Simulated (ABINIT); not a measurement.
Input of an ABINIT 10.8.3 (patched build) run:

The input run.abi:

```
pp_dirpath "./"
pseudos "Ti.GGA_PBE-JTH.xml, Si.GGA_PBE-JTH.xml"

acell 3*1.0
rprim
     7.1789731714     0.0000000000     0.0000000000
     0.0000000000     3.4141625202     4.0430331388
     0.0000000000    -3.4141625202     4.0430331388
ntypat 2
znucl 22 14
natom 2
typat 1 2
xcart
     0.0000000000     0.0000000000     0.1918515402
     1.8994745000     0.0000000000     2.3819441028 Angstrom
chkprim 0
chksymtnons 0
tolsym 1.0e-6

ecut 408.170794 eV
pawecutdg 30.0
pawxcdev 0

kptopt 1
ngkpt 7 10 10
nshiftk 1
shiftk 0.0 0.0 0.0

ixc -116133

nband 12
occopt 3
tsmear 0.05 eV

nstep 100
tolvrs 1.0e-9

iomode 3
prtwf 0
prtden 0
prteig 0
prtebands 0
enunit 1

ionmov 2
ntime 60
tolmxf 0.0001
optcell 2
dilatmx 1.08
ecutsm 0.5
```

Potentials or basis: JTH PAW PBE v2.0.

Command:

```bash
$ abinit run.abi > log 2>&1
```

Question: Estimate the band gap on the k mesh.

Answer: None (metal or under the smearing width).

Question: What does it give for the relaxed cell?

Answer: a = 3.803 Å, b = 2.744 Å, c = 2.744 Å, α = 81.70°, β = 90.00°, γ = 90.00°.

Question: Predict the space group after relaxing (to 0.05 Å).

Answer: Cmmm (No. 65).

Question: Predict the relaxed volume.

Answer: 14.17 Å³/atom.

The path:
```
step  energy change (eV)  largest force (eV/Å)  pressure (GPa)  volume (Å³)
   1              0.0000                0.0428           -4.13        29.37
   2             -0.0080                0.0463           -2.47        29.00
   3             -0.0133                0.0505            0.27        28.42
   4             -0.0138                0.0499            0.32        28.40
   5             -0.0162                0.0420            0.07        28.35
   6             -0.0163                0.0395            0.00        28.34
   7             -0.0164                0.0373           -0.01        28.34
   8             -0.0166                0.0265           -0.06        28.33
   9             -0.0168                0.0127           -0.07        28.33
  10             -0.0169                0.0044           -0.04        28.34
  11             -0.0170                0.0025            0.00        28.34
  12             -0.0170                0.0026            0.01        28.35
  13             -0.0170                0.0024            0.01        28.35
  14             -0.0170                0.0013            0.01        28.35
  15             -0.0170                0.0003            0.00        28.35
```

Caveat: the PAW data sets were made with another functional, which shifts forces and pressure a little.

Time and hardware: the PBEsol cell relaxation behind this (2 atoms in its input) took 5.8 min of wall time on one thread of Arm Neoverse V2. The host was shared, so the time is rough.
